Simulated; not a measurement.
## GaAs: the effect of functional

The system is GaAs.

```
CELL_PARAMETERS angstrom
4.07192 0.00000 0.00000
-2.03596 3.52638 0.00000
0.00000 0.00000 6.71528
ATOMIC_POSITIONS crystal
As 0.66667 0.33333 0.87402
As 0.33333 0.66667 0.37402
Ga 0.66667 0.33333 0.49998
Ga 0.33333 0.66667 0.99998
```

Measurements of this composition are mostly on another form, of space group No. 216.

The cell isn't the ideal one: volume scaled by 1.06.

Alike in all runs:

| Item | Value |
| --- | --- |
| Program | unnamed code |
| Task | single point |
| Potentials or basis | all-electron LAPW, scalar-relativistic |
| Basis error allowed | 0.002 eV/atom |
| k mesh | 8 × 8 × 4 |
| Occupations | fermi-dirac, width 0.05 eV |
| Spin | no spin polarisation |

One run gave: gap on the mesh none; pressure -5.4 GPa. Which functional did it use?
A. r2SCAN
B. PBEsol
C. LDA

C.

| functional | cutoff | gap on the mesh (eV) | pressure (GPa) |
| --- | --- | --- | --- |
| LDA | 277 eV (chosen from the basis error) | none | -5.4 |
| PBEsol | 276 eV (chosen from the basis error) | none | -3.7 |
| r2SCAN | 276 eV (chosen from the basis error) | 0.51 | -3.6 |

A gap of «none» marks a metal or a gap under the smearing width.

Wall time of the runs with 4 atoms in the input: LDA single point, 40 s; PBEsol single point, 42 s; r2SCAN single point, 45 s. They ran on 2 threads of Arm Neoverse V1. The times give a sense of scale, and aren't a controlled comparison. The hosts were shared, so the times are rough. The program was a development build.
